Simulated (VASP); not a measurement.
**CsBr: equation of state with PBE**

The system is CsBr.

```
CELL_PARAMETERS angstrom
0.00000 3.66104 3.66104
3.66104 0.00000 3.66104
3.66104 3.66104 0.00000
ATOMIC_POSITIONS crystal
Cs 0.00000 0.00000 0.00000
Br 0.50000 0.50000 0.50000
```

The cell comes from a database or a generator and needn't be the stable form of this composition.

* Program: VASP 6.6.1
* Task: equation of state
* Functional: PBE
* Potentials or basis: VASP PAW PBE potentials, release 64 (Cs_sv, Br)
* Cutoff: 520 eV
* k mesh: 6 × 6 × 6
* Occupations: fermi-dirac, width 0.05 eV
* Spin: no spin polarisation

```json
{
 "Equilibrium volume": "50.61 Å³/atom",
 "Bulk modulus": "10.3 GPa",
 "Pressure derivative of the bulk modulus": "5.2"
}
```

Energy against volume, from the lowest point:
```csv
volume (Å³/atom),energy (meV/atom)
46.125,15.33
47.107,8.91
48.088,4.37
49.070,1.49
50.051,0.09
51.032,0.00
52.014,1.07
```

All runs of the series together: 3.3 min on 1 thread of Intel(R) Xeon(R) Platinum 8559C (Emerald Rapids) (shared host).

Spin-orbit coupling is left out, which matters for the levels of Cs.
